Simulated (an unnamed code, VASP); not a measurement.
## CaF2 in VASP and in the unnamed code

```
Ca F
1.0
     3.74957    0.00000    0.00000
     0.00000    3.74957    0.00000
     0.00000    0.00000    3.02289
Ca F
1 2
Direct
  0.00000 0.00000 0.50000
  0.00000 0.50000 0.00000
  0.50000 0.00000 0.00000
```

The cell comes from a database or a generator and needn't be the stable form of this composition.

Alike in both runs: task single point; functional PBE; k mesh 6 × 6 × 6; occupations gaussian, width 0.1 eV; no spin polarisation.

```csv
,VASP,unnamed code
version,VASP 6.6.1,unnamed code
potentials or method,"VASP PAW PBE potentials, release 64 (Ca_sv, F)","scalar-relativistic, plane waves, PAW"
plane-wave cutoff (eV),520,420
valence electrons in the cell,24,24
```

```tsv
	VASP	unnamed code	unnamed code less VASP
gap on the k mesh at the Fermi level (eV)	5.14	5.16	+0.012
least direct gap on the mesh (eV)	5.74	5.75	+0.011
pressure (GPa)	0.0	-0.2	-0.21
largest component of the traceless stress (GPa)	0.04	0.09	+0.052
```

The functional is the same, so the differences come from potentials, cutoffs and numerics.

A k mesh can miss the band edges. Expect the measured gap to be larger: semilocal functionals such as PBE lack the derivative discontinuity.

How long it took:

|  | VASP | unnamed code |
| --- | --- | --- |
| wall time | not given | 4.2 s |
| run on | 1 core | 1 thread |
| processor | Intel Xeon 6975P-C (Granite Rapids) | AMD EPYC 7571 |
| launch command | `mpirun -np 1 vasp_std > vasp.out` | `dft run input.yaml --threads 1 --pin off --max-ram 2560MiB --backend cpu --events-out ev --progress --plain --runs-dir out` |

Each run was timed once on a host shared with other jobs, which can slow it. A time includes anything else that the run computed. The unnamed code was a development build. These times show the scale of the cost.
